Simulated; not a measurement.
The system is Ga2O3.

```xyz
10
Lattice="2.4912 1.4383 4.4777 -2.4912 1.4383 4.4777 0.0000 -2.8766 4.4777" Properties=species:S:1:pos:R:3 pbc="T T T"
Ga   -0.1133   -0.2406    5.0799
Ga   -0.1917    0.0868    2.0298
Ga   -0.0264    0.1613    8.6532
Ga   -0.1216   -0.0812   11.3591
O    -0.9106    1.4238    7.9220
O    -0.6266   -1.3817    7.7772
O     1.9229    0.0227    7.7991
O     1.2094   -1.4858    5.6112
O     0.8079    1.6047    5.3905
O    -1.9499   -0.1102    5.5432
```

```yaml
Program: an electronic-structure code
Task: relaxation of cell and atoms
Functional: RPBE
Dispersion: D3(BJ)
Potentials_or_basis: built-in PAW
Cutoff: "420 eV (not typed: the program's choice for these potentials)"
k_mesh: 7 × 7 × 7
Occupations: fermi-dirac, width 0.05 eV
Spin: no spin polarisation
```

At the start: volume 9.63 Å³/atom.

Where does the relaxation end?

It ends after 9 steps and the volume is 9.48 Å³/atom (-1.6 %); space group R-3c (No. 167, to 0.05 Å).

Step by step:
```
step  energy change (eV)  largest force (eV/Å)  volume (Å³)
   1              0.0000                6.8439        96.27
   2             -2.3760                3.8679        97.01
   3             -3.5362                1.1123        94.28
   4             -3.6451                0.0650        94.77
   5             -3.6459                0.0052        94.81
   6             -3.6459                0.0009        94.81
   7             -3.6395                0.0009        94.81
   8             -3.6397                0.0005        94.77
   9             -3.6395                0.0006        94.77
```

Final structure:
```cif
data_structure
_symmetry_space_group_name_H-M 'P 1'
_symmetry_Int_Tables_number 1
_cell_length_a 5.2717
_cell_length_b 5.2717
_cell_length_c 5.2717
_cell_angle_alpha 56.319
_cell_angle_beta 56.319
_cell_angle_gamma 56.319
_cell_volume 94.77
loop_
_atom_site_label
_atom_site_type_symbol
_atom_site_fract_x
_atom_site_fract_y
_atom_site_fract_z
_atom_site_occupancy
Ga1 Ga 0.35672 0.35672 0.35673 1
Ga2 Ga 0.14328 0.14327 0.14327 1
Ga3 Ga 0.64328 0.64327 0.64328 1
Ga4 Ga 0.85672 0.85672 0.85672 1
O1 O 0.55262 0.94738 0.25000 1
O2 O 0.25000 0.55262 0.94738 1
O3 O 0.94738 0.25000 0.55262 1
O4 O 0.44738 0.05262 0.75000 1
O5 O 0.75000 0.44738 0.05262 1
O6 O 0.05262 0.75000 0.44738 1
```

Caveat: the plane-wave basis is chosen anew once the cell has moved, so the energies of steps on either side of that aren't comparable; the pressure holds a Pulay correction of +0.8 GPa for the finite cutoff; the PAW data sets come from PBE, with cores solved anew for the run's functional, which leaves a small shift of forces and pressure.

The RPBE+D3(BJ) cell relaxation behind this (10 atoms in its input) took 4.5 min of wall time on 4 threads of Arm Neoverse V1, with a peak memory of 0.86 GiB. The command was `dft run input.yaml --threads 4 --pin off --max-ram 11264MiB --backend cpu --events-out ev --progress --plain --runs-dir out`. The host was shared with other jobs. The program was a development build.
